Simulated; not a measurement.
# DFT+U series on EuN (Fm-3m)

```
Eu N
1.0
     0.00000    2.50700    2.50700
     2.50700    0.00000    2.50700
     2.50700    2.50700    0.00000
Eu N
1 1
Direct
  0.00000 0.00000 0.00000
  0.50000 0.50000 0.50000
```

Geometry: a structure as deposited in COD; nothing is relaxed.

Common settings: PBE, 11×11×11 k mesh, Fermi–Dirac smearing of 0.05 eV. PAW means the program on its default frozen-core files; LAPW is all-electron LAPW. Site moments are integrated in spheres about the atoms, whose radii differ between the methods. Start moments of the first PAW run (μB): Eu1 7.

U is Dudarev's effective value on Löwdin-orthogonalised free-atom orbitals with fully localised double counting, unless a row says otherwise (a row with U and J takes Liechtenstein's form); the search for lower states is left at its default. Gaps are Kohn–Sham gaps on the k mesh over both spins.

```
             run  largest site moment PAW (μB)  largest site moment LAPW (μB)  gap PAW (eV)  gap LAPW (eV)  Eu f electrons PAW  electrons LAPW  P PAW (GPa)  P LAPW (GPa)
            no U                          6.15                           6.30         metal          metal                6.48            6.43          2.0           2.2
U = 2 eV on Eu f                          6.16                           6.31         metal          metal                6.40            6.39          4.2           4.3
U = 4 eV on Eu f                          6.06                           6.20         metal          metal                6.24            6.24          3.3           3.4
U = 6 eV on Eu f                          5.96                           6.09         metal          metal                6.09            6.09          1.5           1.6
```

Problem. Give the eigenvalues of the occupation matrix of Eu1 f for «U = 2 eV on Eu f» by PAW.

Solution. Majority spin: 0.45, 0.96, 0.96, 0.99, 0.99, 0.99, 0.99. Minority spin: 0.00, 0.01, 0.01, 0.01, 0.01, 0.01, 0.02.

Some of these states break the symmetry of the crystal and its start.

Spin–orbit coupling is left out although heavy atoms are present. With open f shells a run can end in a state that isn't the lowest. None of this fixes the real material's magnetic order: only patterns that fit the cell were computed, at zero temperature, with a functional that can overstate moments.

Cost: 8 timed runs behind this (inputs of 2 atoms) took 5.9 s to 16 min of wall time each (median 2.5 min), on one thread of Arm Neoverse V2. Launch command: `dft run input.yaml --threads 1 --pin off --max-ram 3072MiB --backend cpu --events-out ev --progress --plain --runs-dir out`. The hosts were shared, and the program was a development build.
